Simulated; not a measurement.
YS:

```xyz
2
Lattice="0.0000 2.7437 2.7437 2.7437 0.0000 2.7437 2.7437 2.7437 0.0000" Properties=species:S:1:pos:R:3 pbc="T T T"
Y     2.7437    2.7437    2.7437
S     0.0000    0.0000    0.0000
```

Base run:

```yaml
Program: an electronic-structure code
Functional: r2SCAN
Potentials_or_basis: all-electron LAPW, scalar-relativistic
Cutoff: 192 eV (chosen from the basis error)
Basis_error_allowed: 0.001 eV/atom
k_mesh: 8 × 8 × 8
Occupations: fermi-dirac, width 0.05 eV
Spin: no spin polarisation
```

Its results: pressure 2.3 GPa.

Task: After a change of settings the same cell gave: pressure -3.8 GPa. Which change was it?
A. functional from r2SCAN to PBEsol
B. functional from r2SCAN to LDA
C. functional from r2SCAN to RPBE; occupations from fermi-dirac, width 0.05 eV to gaussian, width 0.05 eV

Result: B.

Runs at the PBE level aren't shown here.

Cost: 4 timed runs behind this (inputs of 2 atoms) needed 6.7 to 11 s of wall time each, on one thread of Arm Neoverse V1 or Arm Neoverse V2. The hosts were shared, so the times are rough. The program was a development build.
